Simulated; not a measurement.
# AlIr under changes of volume

One of the cells (13.427 Å³/atom); the others are scaled copies at fixed shape and fractional positions:

```
Ir Al
1.0
     2.99455    0.00000    0.00000
     0.00000    2.99455    0.00000
     0.00000    0.00000    2.99455
Ir Al
1 1
Direct
  0.50000 0.50000 0.50000
  0.00000 0.00000 0.00000
```

The cell comes from a database or a generator and needn't be the stable form of this composition.

- Program: an electronic-structure code
- Functional: RPBE
- Potentials or basis: built-in PAW
- Cutoff: 420 eV (not typed: the program's choice for these potentials)
- k mesh: 9 × 9 × 9
- Occupations: fermi-dirac, width 0.05 eV
- Spin: no spin polarisation

```tsv
volume (Å³/atom)	energy over the lowest point (meV/atom)	pressure (GPa)
12.621	98.01	26.7
12.890	59.04	20.0
13.158	30.81	13.9
13.427	12.20	8.5
13.695	2.23	3.6
13.964	0.00	-0.8
14.232	?	?
```

Problem. What does the run at 14.232 Å³/atom give?

Solution. Energy over the lowest point 4.71 meV/atom; pressure -4.7 GPa.

Worked out: A Birch-Murnaghan fit of order 3 (a polynomial in V^(-2/3)) to the other rows has its minimum at 13.91 Å³/atom with B0 = V·E''(V) = 220 GPa and B' = 4.5. It gives 4.76 meV/atom at 14.232 Å³/atom, against the run's 4.71, and -dE/dV = -4.8 GPa, against -4.7.

Energies are extrapolated to zero smearing.

Caveats: the PAW data sets come from PBE, with cores solved anew for the run's functional, which leaves a small shift of forces and pressure.

Timing: 7 timed runs behind this (RPBE single point; inputs of 2 atoms) took 0.64 to 0.95 s of wall time each (median 0.69 s), on 2 threads of Intel Xeon at 2.7 GHz. Launch command: `dft run input.yaml --threads 2 --pin off --max-ram 5632MiB --backend cpu --events-out ev --progress --plain --runs-dir out`. The hosts were shared, and the program was a development build.
